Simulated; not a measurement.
The system is NiS (Millerite).

```xyz
6
Lattice="4.8095 2.7768 1.0500 -4.8095 2.7768 1.0500 0.0000 -5.5535 1.0500" Properties=species:S:1:pos:R:3 pbc="T T T"
Ni    1.2670    0.7315    0.2772
Ni    0.0000   -1.4630    0.2772
Ni   -1.2670    0.7315    0.2772
S    -1.6218   -0.9363    1.9416
S     0.0000    1.8727    1.9416
S     1.6218   -0.9363    1.9416
```

Base run:

```yaml
Program: an electronic-structure code
Functional: PBE
Potentials_or_basis: built-in PAW
Cutoff: "420 eV (not typed: the program's choice for these potentials)"
k_mesh: 8 × 8 × 8
Occupations: fermi-dirac, width 0.05 eV
Spin: collinear spin, ferromagnetic start
Starting_moments: "[1.0, 1.0, 1.0, 0.0, 0.0, 0.0] μB"
Fixed_moment: 3 μB
```

Its results: pressure 3.0 GPa; site moments Ni +0.73; S +0.18 μB; largest force 0.154 eV/Å.

Q: The run is repeated on the same cell with these changes: fixed moment from 3 μB to 3.8 μB; moments at the start from [1.0, 1.0, 1.0, 0.0, 0.0, 0.0] to [1.27, 1.27, 1.27, 0.0, 0.0, 0.0]. What comes out?

A: Pressure 5.1 GPa; site moments Ni +0.90; S +0.24 μB; largest force 0.271 eV/Å.

Caveats: the total moment is fixed, so each spin has its own Fermi level; the thresholds are loose for stress.

Of two timed runs behind this (PBE single point; inputs of 6 atoms), the shorter took 36 s of wall time and the longer 39 s, on 2 threads of Arm Neoverse V1. Launch command: `dft run input.yaml --threads 2 --pin off --max-ram 5632MiB --backend cpu --events-out ev --progress --plain --runs-dir out`. The hosts were shared, and the program was a development build.
